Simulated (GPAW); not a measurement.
Crystal: PtS.

```
Pt S
1.0
     3.49446    0.00000    0.00000
     0.00000    3.49446    0.00000
     0.00000    0.00000    6.11629
Pt S
2 2
Direct
  0.00000 0.50000 0.00000
  0.50000 0.00000 0.50000
  0.00000 0.00000 0.25000
  0.00000 0.00000 0.75000
```

The cell comes from a database or a generator and needn't be the stable form of this composition.

- Program: GPAW 26.7.0
- Task: relaxation of cell and atoms
- Functional: PBEsol
- Dispersion: D3
- Potentials or basis: PAW data sets generated in the run's folder for this functional
- Cutoff: 600 eV
- Basis: pw
- k mesh: 6 × 6 × 3
- Occupations: fermi-dirac, width 0.05 eV
- Spin: no spin polarisation

At the start: pressure -6.1 GPa; volume 18.67 Å³/atom.

Where does the relaxation end?

Over 8 steps the energy falls by 14.4 meV/atom and the volume is 17.92 Å³/atom (-4.0 %); space group P4_2/mmc (No. 131, to 0.05 Å).

Step by step:
| step | energy change (eV) | largest force (eV/Å) | pressure (GPa) | volume (Å³) |
| --- | --- | --- | --- | --- |
| 1 | 0.0000 | 0.0000 | -6.14 | 74.69 |
| 2 | -0.0202 | 0.0000 | -5.02 | 74.12 |
| 3 | -0.0561 | 0.0000 | 0.28 | 71.74 |
| 4 | -0.0564 | 0.0000 | -0.08 | 71.88 |
| 5 | -0.0566 | 0.0000 | -0.17 | 71.90 |
| 6 | -0.0572 | 0.0001 | -0.38 | 71.91 |
| 7 | -0.0575 | 0.0001 | -0.29 | 71.81 |
| 8 | -0.0576 | 0.0001 | -0.08 | 71.69 |

Final structure:
```
Pt S
1.0
     3.44046    0.00000    0.00000
     0.00000    3.44046    0.00000
     0.00000    0.00000    6.05681
Pt S
2 2
Direct
  0.00000 0.50000 0.00000
  0.50000 0.00000 0.50000
  0.00000 0.00000 0.25000
  0.00000 0.00000 0.75000
```

Caveat: the real-space grid changes only in steps as the cell moves.

The PBEsol+D3 cell relaxation behind this (4 atoms in its input) took 5.7 min of wall time on one thread of Arm Neoverse V1. The host was shared, so the time is rough.
